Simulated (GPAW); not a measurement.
Runs of GPAW 26.7.0 on TaRu. Symmetry: Cmmm, No. 65, orthorhombic system. Conventional cell: a = 3.308 Å, b = 4.683 Å, c = 4.162 Å, α = 90.00°, β = 90.00°, γ = 90.00°. Ta (site symmetry mmm) is surrounded by 4 Ru at 2.66 Å and 4 Ta at 2.87 Å. Ru (site symmetry mmm) has 4 Ta at 2.66 Å and 4 Ru at 2.87 Å as nearest neighbours. The cell comes from a database or a generator and needn't be the stable form of this composition.

| level | potentials or basis | eigensolver | gap on the mesh (eV) | pressure (GPa) |
| --- | --- | --- | --- | --- |
| PW91 | PAW data sets generated in the run's folder for this functional, pw | - | none | (b) |
| revPBE | the program's PAW data sets (release 1.2.1) made for this functional, pw | - | none | 2.4 |
| vdW-DF2 | GPAW PAW data sets (gpaw-data 1.2.1), pw | - | none | - |
| PBE | GPAW PAW data sets (gpaw-data 1.2.1), pw | - | none | -0.6 |
| BLYP | PAW data sets generated in the run's folder for this functional, pw | davidson | none | 7.7 |
| vdW-DF-cx | GPAW PAW data sets (gpaw-data 1.2.1), pw | - | none | - |
| LDA | the program's PAW data sets (release 1.2.1) made for this functional, pw | - | none | (a) |
| SCAN | GPAW PAW data sets (gpaw-data 1.2.1), pw | - | none | -8.6 |
| RPBE | the program's PAW data sets (release 1.2.1) made for this functional, pw | - | none | 3.6 |

Alike in all rows: task single point; no spin polarisation; cell as given; k mesh 10 × 10 × 7; cutoff (eV) 600; smearing fermi-dirac 0.05 eV.

Task: Estimate the missing entries.

Result: (a) -14.3; (b) -0.7.

Caveats: the PAW data sets were made with another functional, which shifts forces and pressure a little (some runs).

A k mesh can miss the band edges, and the runs leave out spin-orbit coupling on Ru, Ta.

A gap of «none» marks a metal or a gap under the smearing width.

Time and hardware: 9 timed runs behind this (inputs of 2 atoms) took 35 s to 2.4 min of wall time each (median 40 s), on one thread of Intel Xeon 6975P-C (Granite Rapids). For example: BLYP single point, 35 s; PBE single point, 39 s; LDA single point, 39 s; vdW-DF2 single point, 40 s; revPBE single point, 41 s; SCAN single point, 2.4 min. This isn't a like-for-like benchmark. The hosts were shared with other jobs.
